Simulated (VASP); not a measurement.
# GaP (P6_3mc) in VASP: settings compared

Aim: see how the results for GaP move with the level of theory and the settings. Levels: r2SCAN, r2SCAN+rVV10. Tasks: relaxation of cell and atoms.

All numbers are computed with VASP 6.6.1; they aren't measurements. Logs are shortened: lines on timing, memory, paths and dates and some standing lists are left out, and cuts for length are marked.

## Step 1: The crystal as given

The structure is hexagonal, space group P6_3mc (No. 186). The conventional cell has a = 3.842 Å, b = 3.842 Å, c = 6.333 Å, α = 90.00°, β = 90.00°, γ = 120.00°. Ga (site symmetry 3m) is surrounded by 4 P at 2.36 to 2.37 Å. P (site symmetry 3m) is surrounded by 4 Ga at 2.36 to 2.37 Å.

Measurements of this composition are mostly on another form, of space group No. 216.

## Step 2: Relaxation of cell and atoms, r2SCAN

The input, INCAR:

```
  PREC = Accurate
  ENCUT = 600
  EDIFF = 1E-7
  ISMEAR = 0
  SIGMA = 0.02
  LREAL = False
  LASPH = True
  NELM = 100
  ALGO = Normal
  ISIF = 3
  LWAVE = False
  LCHARG = False
  METAGGA = R2SCAN
  LMIXTAU = True
  IBRION = 2
  NSW = 90
  EDIFFG = -0.005
```

The input, KPOINTS:

```
regular mesh
0
Gamma
  9 9 4
```

The input, POSCAR:

```
GaP
1.0
    3.8417188800      0.0000000000      0.0000000000
   -1.9208594400      3.3270261500      0.0000000000
    0.0000000000      0.0000000000      6.3329327300
Ga P
2 2
Direct
    0.6666666700      0.3333333300      0.5000544900
    0.3333333300      0.6666666700      0.0000544900
    0.6666666700      0.3333333300      0.8739455100
    0.3333333300      0.6666666700      0.3739455100
```

Potentials or basis: VASP PAW PBE potentials, release 64 (Ga_d, P).

Command:

```
> cat potpaw_PBE.64/Ga_d/POTCAR potpaw_PBE.64/P/POTCAR > POTCAR
> mpirun -np 1 vasp_std > vasp.out
```

OUTCAR:

```text
PREC = Accurate
   ENCUT = 600
   EDIFF = 1E-7
   ISMEAR = 0
   LREAL = False
   LASPH = True
   NELM = 100
   ISIF = 3
   METAGGA = R2SCAN
   IBRION = 2
   NSW = 90
   EDIFFG = -0.005

 ion  position               nearest neighbor table
   1  0.667  0.333  0.500-   4 2.36   4 2.36   4 2.36   3 2.37
   2  0.333  0.667  0.000-   3 2.36   3 2.36   3 2.36   4 2.37
   3  0.667  0.333  0.874-   2 2.36   2 2.36   2 2.36   1 2.37
   4  0.333  0.667  0.374-   1 2.36   1 2.36   1 2.36   2 2.37

  LATTYP: Found a hexagonal cell.
 ALAT       =     3.8417188800
 C/A-ratio  =     1.6484633384

  Lattice vectors:

 A1 = (   3.8417188800,   0.0000000000,   0.0000000000)
 A2 = (  -1.9208594400,   3.3270261500,   0.0000000000)
 A3 = (   0.0000000000,   0.0000000000,   6.3329327300)

Analysis of symmetry for initial positions (statically):
=====================================================================
 Subroutine PRICEL returns:
 Original cell was already a primitive cell.

 Routine SETGRP: Setting up the symmetry group for a
 hexagonal supercell.

 Subroutine GETGRP returns: Found 12 space group operations
 (whereof  6 operations were pure point group operations)
 out of a pool of 24 trial point group operations.

The static configuration has the point symmetry C_3v.
 The point group associated with its full space group is C_6v.

Analysis of symmetry for dynamics (positions and initial velocities):
=====================================================================
 Subroutine PRICEL returns:
 Original cell was already a primitive cell.

 Routine SETGRP: Setting up the symmetry group for a
 hexagonal supercell.

 Subroutine GETGRP returns: Found 12 space group operations
 (whereof  6 operations were pure point group operations)
 out of a pool of 24 trial point group operations.

The dynamic configuration has the point symmetry C_3v.
 The point group associated with its full space group is C_6v.

 Subroutine INISYM returns: Found 12 space group operations
 (whereof  6 operations are pure point group operations),
 and found     1 'primitive' translations

----------------------------------------------------------------------------------------

                                     Primitive cell

  volume of cell :      80.9444

  direct lattice vectors                    reciprocal lattice vectors
     3.841718880  0.000000000  0.000000000     0.260300150  0.150284361  0.000000000
    -1.920859440  3.327026150  0.000000000     0.000000000  0.300568723  0.000000000
     0.000000000  0.000000000  6.332932730     0.000000000  0.000000000  0.157904725

  length of vectors
     3.841718880  3.841718885  6.332932730     0.300568723  0.300568723  0.157904725

  position of ions in fractional coordinates (direct lattice)
     0.666666670  0.333333330  0.500054490
     0.333333330  0.666666670  0.000054490
     0.666666670  0.333333330  0.873945510
     0.333333330  0.666666670  0.373945510

  ion indices of the primitive-cell ions
   primitive index   ion index
                 1           1
                 2           2
                 3           3
                 4           4

----------------------------------------------------------------------------------------

 KPOINTS: regular mesh

Automatic generation of k-mesh.
 Grid dimensions read from file:
 generate k-points for:    9    9    4

 Generating k-lattice:

  Cartesian coordinates                     Fractional coordinates (reciprocal lattice)
     0.028922239  0.016698262  0.000000000     0.111111111  0.000000000  0.000000000
     0.000000000  0.033396525  0.000000000     0.000000000  0.111111111  0.000000000
     0.000000000  0.000000000  0.039476181     0.000000000  0.000000000  0.250000000

  Length of vectors
     0.033396525  0.033396525  0.039476181

  Shift w.r.t. Gamma in fractional coordinates (k-lattice)
     0.000000000  0.000000000  0.000000000

 Subroutine IBZKPT returns following result:
 ===========================================

 Found     36 irreducible k-points:

 Following reciprocal coordinates:
            Coordinates               Weight
  0.000000  0.000000  0.000000      1.000000
  0.111111  0.000000  0.000000      6.000000
  0.222222  0.000000  0.000000      6.000000
  0.333333  0.000000  0.000000      6.000000
  0.444444  0.000000  0.000000      6.000000
  0.111111  0.111111  0.000000      6.000000
[... 16 lines left out ...]
  0.333333  0.222222  0.250000     24.000000
  0.333333  0.333333  0.250000      4.000000
 [... further k-points ...]
   k-points           NKPTS =     36   k-points in BZ     NKDIM =     36   number of bands    NBANDS=     22
   number of dos      NEDOS =    301   number of ions     NIONS =      4
   total plane-waves  NPLWV =  55296
   dimension x,y,z NGX =    32 NGY =   32 NGZ =   54
   dimension x,y,z NGXF=    64 NGYF=   64 NGZF=  108
   ions per type =               2   2
   NGX,Y,Z   is equivalent  to a cutoff of  13.85, 13.85, 14.18 a.u.
   NGXF,Y,Z  is equivalent  to a cutoff of  27.70, 27.70, 28.35 a.u.
 SYSTEM =  unknown system
   PREC   = accura    normal or accurate (medium, high low for compatibility)
   ISTART =      0    job   : 0-new  1-cont  2-samecut
   ICHARG =      2    charge: 1-file 2-atom 10-const
   ISPIN  =      1    spin polarized calculation?
   LNONCOLLINEAR =      F non collinear calculations
   LSORBIT =      F    spin-orbit coupling
   LASPH  =      T    aspherical Exc in radial PAW
   ENCUT  =  600.0 eV  44.10 Ry    6.64 a.u.   7.67  7.67 12.65*2*pi/ulx,y,z
   NELM   =    100;   NELMIN=  2; NELMDL= -5     # of ELM steps
   EDIFF  = 0.1E-06   stopping-criterion for ELM
   LREAL  =      F    real-space projection
   EDIFFG = -.5E-02   stopping-criterion for IOM
   NSW    =     90    number of steps for IOM
   IBRION =      2    ionic relax: 0-MD 1-quasi-New 2-CG
   NFREE  =      1    steps in history (QN), initial steepest desc. (CG)
   ISIF   =      3    stress and relaxation
   ISYM   =      2    0-nonsym 1-usesym 2-fastsym
   POTIM  = 0.5000    time-step for ionic-motion
   TEBEG  =    0.0;   TEEND  =   0.0 temperature during run
   PSTRESS=    0.0 pullay stress
   NELECT =      36.0000    total number of electrons
   NUPDOWN=      -1.0000    fix difference up-down
   EMIN   =  10.00;   EMAX   =-10.00  energy-range for DOS
   EFERMI =   0.00;   METHOD = LEGACY
   ISMEAR =     0;   SIGMA  =   0.02  broadening in eV -4-tet -1-fermi 0-gaus
   EFERMI_NEDOS =   21; number of points for ismear=-14 and -15
   IALGO  =     38    algorithm
   IMIX   =      4    mixing-type and parameters
     AMIX     =   0.40;   BMIX     =  1.00
     AMIX_MAG =   1.60;   BMIX_MAG =  1.00
  volume/ion in A,a.u.               =      20.24       136.56
  Fermi-wavevector in a.u.,A,eV,Ry     =   1.249626  2.361451 21.246389  1.561566
  Thomas-Fermi vector in A             =   2.383658
   LORBIT       =      0    0 simple, 1 ext, 2 COOP (PROOUT), +10 PAW based schemes
   METAGGA = R2SCAN    functional components
   LHFCALC =     F    Hartree Fock is set to
   AEXX    =    0.0000 exact exchange contribution
   IVDW    =     0    specifies the selected vdW correction
   LEPSILON=     F    determine dielectric tensor
   LRPA    =     F    only Hartree local field effects (RPA)
 conjugate gradient relaxation of ions
 non-spin polarized calculation
 Gauss-broadening in eV      SIGMA  =   0.02
  energy-cutoff  :      600.00
  volume of cell :       80.94
 maximum number of plane-waves:      2743
 NGX is ok and might be reduce to    32
   NGX = 15   NGY = 15   NGZ = 25

 number of electron      36.0000003 magnetization

 Free energy of the ion-electron system (eV)
  ---------------------------------------------------
  ext. energy  EPLUGINS =         0.00000000
  ---------------------------------------------------
  free energy    TOTEN  =       -42.89153939 eV

  energy without entropy =      -42.89153939  energy(sigma->0) =      -42.89153939

 E-fermi :   4.6952     XC(G=0): -10.5445

 val. band max:        4.5691663936   @ k =   0.0000   0.0000   0.0000
 cond. band min:       6.3029371887   @ k =   0.0000   0.0000   0.0000
 fundamental gap:      1.7337707952
 Fermi energy:         4.6952240016

 k-point     1 :       0.0000    0.0000    0.0000
  band No.  band energies     occupation
      1     -10.6236      2.00000
      2     -10.5299      2.00000
      3     -10.5248      2.00000
      4     -10.5248      2.00000
      5     -10.5087      2.00000
      6     -10.5087      2.00000
[... 14 lines left out ...]
     21       8.5056      0.00000
     22       8.5057      0.00000

 k-point     2 :       0.1111    0.0000    0.0000
  band No.  band energies     occupation
      1     -10.6275      2.00000
      2     -10.5390      2.00000
      3     -10.5255      2.00000
      4     -10.5207      2.00000
      5     -10.5036      2.00000
      6     -10.5035      2.00000
[... 14 lines left out ...]
     21       8.4781      0.00000
     22       8.8266      0.00000

 k-point     3 :       0.2222    0.0000    0.0000
  band No.  band energies     occupation
      1     -10.6379      2.00000
      2     -10.5707      2.00000
      3     -10.5165      2.00000
      4     -10.5114      2.00000
      5     -10.4907      2.00000
      6     -10.4904      2.00000
[... 14 lines left out ...]
     21       9.2688      0.00000
     22       9.4029      0.00000
[... 476 lines left out ...]
 k-point    23 :       0.3333    0.2222    0.2500
  band No.  band energies     occupation
      1     -10.6436      2.00000
      2     -10.6302      2.00000
      3     -10.5001      2.00000
      4     -10.4887      2.00000
      5     -10.4774      2.00000
      6     -10.4744      2.00000
[... 14 lines left out ...]
     21       8.9197      0.00000
     22       9.7763      0.00000

 k-point    24 :       0.3333    0.3333    0.2500
  band No.  band energies     occupation
      1     -10.6376      2.00000
      2     -10.6376      2.00000
      3     -10.5011      2.00000
      4     -10.4800      2.00000
      5     -10.4800      2.00000
      6     -10.4759      2.00000
[... 14 lines left out ...]
     21       8.5800      0.00000
     22      11.4064      0.00000

 [... further k-points ...]

------------------------ aborting loop because EDIFF is reached ----------------------------------------

  FORCE on cell =-STRESS in cart. coord.  units (eV):
  Direction    XX          YY          ZZ          XY          YZ          ZX
  --------------------------------------------------------------------------------------
  -------------------------------------------------------------------------------------
  Total        0.0040532      0.0040532      0.0189974      0.0000000     -0.0000000      0.0000000
  in kB        0.0802269      0.0802269      0.3760266      0.0000000     -0.0000000      0.0000000
  external PRESSURE =       0.1788268 kB  Pullay stress =       0.0000000 kB

 VOLUME and BASIS-vectors are now :
 -----------------------------------------------------------------------------
  energy-cutoff  :      600.00
  volume of cell :       80.94
      direct lattice vectors                 reciprocal lattice vectors
     3.841718880  0.000000000  0.000000000     0.260300150  0.150284361  0.000000000
    -1.920859440  3.327026150  0.000000000     0.000000000  0.300568723  0.000000000
     0.000000000  0.000000000  6.332932730     0.000000000  0.000000000  0.157904725

 POSITION                                       TOTAL-FORCE (eV/Angst)
 -----------------------------------------------------------------------------------
      1.92086      1.10901      3.16681         0.000000     -0.000000      0.001810
     -0.00000      2.21802      0.00035        -0.000000      0.000000      0.001810
      1.92086      1.10901      5.53464         0.000000      0.000000     -0.001810
     -0.00000      2.21802      2.36817         0.000000     -0.000000     -0.001810
 -----------------------------------------------------------------------------------
    total drift:                               -0.000008      0.000005      0.000677

  FREE ENERGIE OF THE ION-ELECTRON SYSTEM (eV)
  ---------------------------------------------------
  free  energy   TOTEN  =       -42.8915393879 eV

  energy  without entropy=      -42.8915393879  energy(sigma->0) =      -42.89153939

 reached required accuracy - stopping structural energy minimisation
```

Run time: 7.1 min. Hardware: 1 thread of AMD EPYC 7R13 (Zen 3), shared host; peak memory 0.24 GiB.

Results:

```
Free energy             : -42.8915 eV
Pressure after relaxing : 0.0 GPa
Band gap on the k mesh  : 1.73 eV, direct
```

Final structure:
```
Ga P
1.0
     3.84172    0.00000    0.00000
    -1.92086    3.32703    0.00000
     0.00000    0.00000    6.33293
Ga P
2 2
Direct
  0.66667 0.33333 0.50005
  0.33333 0.66667 0.00005
  0.66667 0.33333 0.87395
  0.33333 0.66667 0.37395
```

Levels at points of the mesh, in eV from the valence-band top:
```
           k point  band 14  band 15  band 16  band 17  band 18  band 19  band 20  band 21  band 22
(0.00, 0.00, 0.00)    -1.30    -1.30    -0.19     0.00     0.00     1.73     2.36     3.94     3.94
(0.00, 0.00, 0.50)    -4.12    -0.73    -0.73    -0.73    -0.73     2.53     2.53     4.74     4.74
```

Caveat: the relaxation stopped at its first step, so nothing moved; the PAW data sets were made with another functional, which shifts forces and pressure a little; an odd mesh through Γ misses points on the zone boundary, where band edges often lie.

## Step 3: Relaxation of cell and atoms, r2SCAN+rVV10

INCAR, as its differences from that of step 2:

```diff
@@ -14,2 +14,6 @@
   LMIXTAU = True
+  LUSE_VDW = True
+  IVDW_NL = 2
+  BPARAM = 11.95
+  CPARAM = 0.0093
   IBRION = 2
```

KPOINTS is that of step 2.

POSCAR is that of step 2.

Potentials or basis: VASP PAW PBE potentials, release 64 (Ga_d, P).

Command:

```
> cat potpaw_PBE.64/Ga_d/POTCAR potpaw_PBE.64/P/POTCAR > POTCAR
> mpirun -np 1 vasp_std > vasp.out
```

OUTCAR:

```text
PREC = Accurate
   ENCUT = 600
   EDIFF = 1E-7
   ISMEAR = 0
   LREAL = False
   LASPH = True
   NELM = 100
   ISIF = 3
   METAGGA = R2SCAN
   IVDW_NL = 2
   BPARAM = 11.95
   IBRION = 2
   NSW = 90
   EDIFFG = -0.005

 ion  position               nearest neighbor table
   1  0.667  0.333  0.500-   4 2.36   4 2.36   4 2.36   3 2.37
   2  0.333  0.667  0.000-   3 2.36   3 2.36   3 2.36   4 2.37
   3  0.667  0.333  0.874-   2 2.36   2 2.36   2 2.36   1 2.37
   4  0.333  0.667  0.374-   1 2.36   1 2.36   1 2.36   2 2.37

  LATTYP: Found a hexagonal cell.
 ALAT       =     3.8417188800
 C/A-ratio  =     1.6484633384

  Lattice vectors:

 A1 = (   3.8417188800,   0.0000000000,   0.0000000000)
 A2 = (  -1.9208594400,   3.3270261500,   0.0000000000)
 A3 = (   0.0000000000,   0.0000000000,   6.3329327300)
[... 382 lines left out ...]
  ---------------------------------------------------
  free energy    TOTEN  =       -41.86428694 eV

  energy without entropy =      -41.86428694  energy(sigma->0) =      -41.86428694

 E-fermi :   4.7396     XC(G=0): -10.6407

 val. band max:        4.6530910870   @ k =   0.0000   0.0000   0.0000
 cond. band min:       6.3923407210   @ k =   0.0000   0.0000   0.0000
 fundamental gap:      1.7392496340
 Fermi energy:         4.7395649639

 k-point     1 :       0.0000    0.0000    0.0000
  band No.  band energies     occupation
      1     -10.5479      2.00000
      2     -10.4504      2.00000
      3     -10.4450      2.00000
      4     -10.4450      2.00000
      5     -10.4284      2.00000
      6     -10.4284      2.00000
[... 589 lines left out ...]
     21       8.6631      0.00000
     22      11.5047      0.00000

 [... further k-points ...]

------------------------ aborting loop because EDIFF is reached ----------------------------------------

  FORCE on cell =-STRESS in cart. coord.  units (eV):
  Direction    XX          YY          ZZ          XY          YZ          ZX
  --------------------------------------------------------------------------------------
  -------------------------------------------------------------------------------------
  Total        0.0034438      0.0034438      0.0168079      0.0000000      0.0000000      0.0000000
  in kB        0.0687433      0.0687433      0.3355119      0.0000000      0.0000000      0.0000000
  external PRESSURE =       0.1576661 kB  Pullay stress =       0.0000000 kB
[... 19 lines left out ...]
  FREE ENERGIE OF THE ION-ELECTRON SYSTEM (eV)
  ---------------------------------------------------
  free  energy   TOTEN  =       -41.8642869351 eV

  energy  without entropy=      -41.8642869351  energy(sigma->0) =      -41.86428694

 reached required accuracy - stopping structural energy minimisation
```

Run time: 27 min. Hardware: 1 thread of AMD EPYC 7R13 (Zen 3), shared host; peak memory 0.46 GiB.

What came out:

* Free energy: -41.8643 eV
* Relaxed volume: 20.07 Å³/atom
* Relaxed cell: a = 3.830 Å, b = 3.830 Å, c = 6.317 Å, α = 90.00°, β = 90.00°, γ = 120.00°
* Space group after relaxing (to 0.05 Å): P6_3mc (No. 186)
* Energy gained by relaxing: 0.4 meV/atom
* Ionic steps: 6
* Pressure after relaxing: 0.0 GPa
* Band gap on the k mesh: 1.74 eV, direct

Forces on the atoms (eV/Å):
```
Ga   0.000  0.000  0.003
Ga   0.000  0.000  0.003
P    0.000  0.000 -0.003
P    0.000  0.000 -0.003
```

Step by step:
| step | energy change (eV) | largest force (eV/Å) | pressure (GPa) | volume (Å³) |
| --- | --- | --- | --- | --- |
| 1 | 0.0000 | 0.0042 | -0.73 | 80.94 |
| 2 | -0.0011 | 0.0100 | 0.47 | 79.87 |
| 3 | -0.0016 | 0.0081 | 0.04 | 80.25 |
| 4 | -0.0016 | 0.0079 | 0.00 | 80.28 |
| 5 | -0.0016 | 0.0080 | 0.02 | 80.26 |
| 6 | -0.0017 | 0.0026 | 0.02 | 80.26 |

Final structure:
```cif
data_structure
_symmetry_space_group_name_H-M 'P 1'
_symmetry_Int_Tables_number 1
_cell_length_a 3.8302
_cell_length_b 3.8302
_cell_length_c 6.3173
_cell_angle_alpha 90.000
_cell_angle_beta 90.000
_cell_angle_gamma 120.000
_cell_volume 80.26
loop_
_atom_site_label
_atom_site_type_symbol
_atom_site_fract_x
_atom_site_fract_y
_atom_site_fract_z
_atom_site_occupancy
Ga1 Ga 0.66667 0.33333 0.50013 1
Ga2 Ga 0.33333 0.66667 0.00013 1
P1 P 0.66667 0.33333 0.87387 1
P2 P 0.33333 0.66667 0.37387 1
```

Caveat: the PAW data sets were made with another functional, which shifts forces and pressure a little; an odd mesh through Γ misses points on the zone boundary, where band edges often lie. r2SCAN opens gaps a little over a GGA but as a rule still falls short of measured ones.
